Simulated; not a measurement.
Theory: DFT PBE, scalar-relativistic, plane waves, PAW. Settings: cutoff 420 eV, Γ-centred meshes no coarser than 0.19 Å⁻¹ for metals and 0.3 Å⁻¹ for insulators (2π included), Gaussian smearing.

All energies are static (0 K, no zero-point motion). The comparison covers the computed candidates alone. The k mesh leaves about 4 meV/atom of noise in metals. No dispersion correction is applied, so the spacing between layers, chains or molecules is poorly fixed, and with it the volume and density (Te2Pt R-3m). Spin–orbit coupling is left out. No run is spin-polarised.

Which is lower for Te2Pt, the cubic Laves (C15) or the cadmium iodide structure, and by how much?

The cadmium iodide structure, by 1491 meV/atom. It takes 26.0 Å³/atom against 26.1.

Which is lower for Te2Pt, the cadmium chloride or the cadmium iodide structure, and by how much?

The cadmium iodide structure, by 20 meV/atom. It takes 26.0 Å³/atom against 29.1.

Which is lower for Te2Pt, the cadmium chloride or the cubic Laves (C15) structure, and by how much?

The cadmium chloride structure, by 1471 meV/atom. It takes 29.1 Å³/atom against 26.1.

Timing: 5 of the runs behind this (PBE cell relaxation) took 30 s to 2.4 min of wall time each (median 57 s), on 1 to 4 threads of Intel Xeon 6975P-C (Granite Rapids), where recorded. Some hosts were shared, and the program was a development build.
